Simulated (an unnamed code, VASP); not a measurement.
**Two plane-wave programs on GaAs**

INCAR

```
SYSTEM = GaAs
PREC = Accurate
ENCUT = 520
EDIFF = 1E-7
ISMEAR = -1
SIGMA = 0.029
LREAL = .False.
LASPH = .True.
NELM = 60
ALGO = Normal
ISIF = 2
LWAVE = .False.
LCHARG = .False.
GGA = PE
NBANDS = 26
```

KPOINTS

```
regular mesh
0
Gamma
  9 9 4
  0 0 0
```

The input POSCAR:

```
GaAs
1.0
    3.9935904432      0.0000000000      0.0000000000
   -1.9967952216      3.4585507761      0.0000000000
    0.0000000000      0.0000000000      6.5861091900
Ga As
2 2
Direct
    0.3333333333      0.6666666667      0.9999841000
    0.6666666667      0.3333333333      0.4999841000
    0.3333333333      0.6666666667      0.3740159000
    0.6666666667      0.3333333333      0.8740159000
```

Input for the unnamed code:

```yaml
crystal:
  lattice:
    - [3.9935904432, 0.0, 0.0]
    - [-1.9967952216, 3.4585507761, 0.0]
    - [0.0, 0.0, 6.58610919]
  atoms:
    - { symbol: Ga, position: [0.3333333333, 0.6666666667, 0.9999841] }
    - { symbol: Ga, position: [0.6666666667, 0.3333333333, 0.4999841] }
    - { symbol: As, position: [0.3333333333, 0.6666666667, 0.3740159] }
    - { symbol: As, position: [0.6666666667, 0.3333333333, 0.8740159] }
basis:
  ecutwfc: 420
kpoints:
  mp_grid: { grid: [9, 9, 4] }
hamiltonian:
  xc: pbe
scf:
  occupations: { method: fermi_dirac, width: 0.029 }
  n_extra_bands: 1
  mixing: { ndim: 20 }
  initial_density: { chi_scale: 0, normalization: atom }
  max_iter: 20
output:
  forces: true
  stress: true
  eigenvalues: true
```

Alike in both runs: task single point; functional PBE; k mesh 9 × 9 × 4; occupations fermi-dirac, width 0.029 eV; no spin polarisation.

|  | VASP | unnamed code |
| --- | --- | --- |
| version | VASP 6.6.1 | unnamed code |
| potentials or method | VASP PAW PBE potentials, release 64 (Ga_d, As) | scalar-relativistic, plane waves, PAW |
| plane-wave cutoff (eV) | 520 | 420 |
| valence electrons in the cell | 36 | 56 |

The unnamed code gave:

```
gap on the k mesh at the Fermi level (eV)       : 0.47
least direct gap on the mesh (eV)               : 0.47
pressure (GPa)                                  : 2.7
largest component of the traceless stress (GPa) : 0.07
rms of the force components (eV/Å)              : 0.008
```

What did VASP give for the same quantities?

gap on the k mesh at the Fermi level (eV): 0.47; least direct gap on the mesh (eV): 0.47; pressure (GPa): 2.9; largest component of the traceless stress (GPa): 0.06; rms of the force components (eV/Å): 0.009.

Atom by atom the forces differ by 0.000 eV/Å (rms over components). With one functional, cell and mesh, what is left measures potentials, basis and numerics. The two sets of potentials don't hold the same shells in valence.

Caveats: an odd mesh through Γ misses points on the zone boundary, where band edges often lie.

Cost of the runs:

|  | unnamed code | VASP |
| --- | --- | --- |
| wall time | 3.6 s | not given |
| run on | 1 thread | 1 core |
| processor | not recorded | Intel Xeon 6975P-C (Granite Rapids) |
| launch command | `dft run input.yaml --threads 1 --pin off --max-ram 1331MiB --backend cpu --events-out ev --progress --plain --runs-dir out` | `mpirun -np 1 vasp_std > vasp.out` |

Each run was timed once on a shared host, so it is rough. A run may also have computed things that aren't shown. The unnamed code was a development build.
